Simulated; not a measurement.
**LiF (P6_3mc), symmetry broken, then relaxed**

All numbers below come from an electronic-structure code, DFT PBE, scalar-relativistic, plane waves, PAW. Settings: plane waves to 420 eV, k-mesh 12×12×6 (Γ-centred), Gaussian smearing 0.05 eV. No spin polarisation. Energies are free energies at this smearing, counted from the undisturbed cell; pressure is positive in compression.

Zero of the scan (relaxed at this level; this wurtzite form isn't the usual structure):

```xyz
4
Lattice="3.1246 0.0000 0.0000 -1.5623 2.7060 0.0000 0.0000 0.0000 4.9041" Properties=species:S:1:pos:R:3 pbc="T T T"
Li    0.0000    1.8040    1.8679
Li    1.5623    0.9020    4.3200
F     0.0000    1.8040    4.8751
F     1.5623    0.9020    2.4231
```

The atoms are displaced (Å, in the unstrained cell):

```
atom ux uy uz
 Li1   0.007  -0.016   0.001
 Li2   0.010   0.007  -0.006
  F3  -0.013   0.002   0.008
  F4  -0.004   0.006  -0.003
```

The cell is strained by (0.0018, 0.0027, -0.0045, 0.0058, 0.0170, 0.0057) (xx, yy, zz, yz, xz, xy; engineering shear). The atoms are then relaxed in that fixed cell.

Task: How much of the energy do the atoms recover?

Result: The disturbance cost 0.9 meV/atom, and 0.3 meV/atom remain in the strained cell. The final space group reads Cm (tolerance 0.05 Å).

Final structure:

```xyz
4
Lattice="3.1302 0.0089 0.0266 -1.5574 2.7089 -0.0055 0.0418 0.0142 4.8819" Properties=species:S:1:pos:R:3 pbc="T T T"
Li    0.0227    1.8152    1.8687
Li    1.6094    0.9228    4.3202
F     0.0408    1.8229    4.8545
F     1.5877    0.9139    2.4242
```

The relaxation, step by step (energy from the first step):

| step | ΔE (meV/atom) | largest force component (eV/Å) | pressure (GPa) |
| --- | --- | --- | --- |
| 1 | 0.0 | 0.082 | n/a |
| 2 | -0.2 | 0.068 | n/a |
| 3 | -0.6 | 0.001 | n/a |
| 4 | -0.6 | 0.001 | n/a |

Frames along the relaxation (Å, eV/Å):

```xyz
4
Lattice="3.130 0.009 0.027 -1.557 2.709 -0.005 0.042 0.014 4.882" Properties=species:S:1:pos:R:3:forces:R:3 pbc="T T T" step=1
Li    0.028    1.798    1.866   -0.032    0.082    0.004
Li    1.615    0.929    4.311   -0.038   -0.015    0.062
F     0.034    1.825    4.866    0.040    0.009   -0.081
F     1.584    0.922    2.425    0.030   -0.075    0.016
4
Lattice="3.130 0.009 0.027 -1.557 2.709 -0.005 0.042 0.014 4.882" Properties=species:S:1:pos:R:3:forces:R:3 pbc="T T T" step=2
Li    0.027    1.802    1.864   -0.027    0.068    0.019
Li    1.614    0.927    4.314   -0.032   -0.012    0.037
F     0.035    1.824    4.862    0.033    0.008   -0.048
F     1.584    0.922    2.427    0.026   -0.064   -0.009
4
Lattice="3.130 0.009 0.027 -1.557 2.709 -0.005 0.042 0.014 4.882" Properties=species:S:1:pos:R:3:forces:R:3 pbc="T T T" step=3
Li    0.023    1.815    1.869    0.001    0.001   -0.001
Li    1.609    0.923    4.320    0.000   -0.001    0.000
F     0.041    1.823    4.854   -0.001    0.000    0.000
F     1.588    0.914    2.424   -0.001    0.000    0.000
4
Lattice="3.130 0.009 0.027 -1.557 2.709 -0.005 0.042 0.014 4.882" Properties=species:S:1:pos:R:3:forces:R:3 pbc="T T T" step=4
Li    0.023    1.815    1.869    0.001    0.001   -0.001
Li    1.609    0.923    4.320    0.000   -0.001    0.000
F     0.041    1.823    4.854   -0.001    0.000    0.000
F     1.588    0.914    2.424   -0.001    0.000    0.000
```

Cost: 3 runs of about 0.7 core-minutes in all, on AMD EPYC 9R45 (Zen 5) (shared hosts).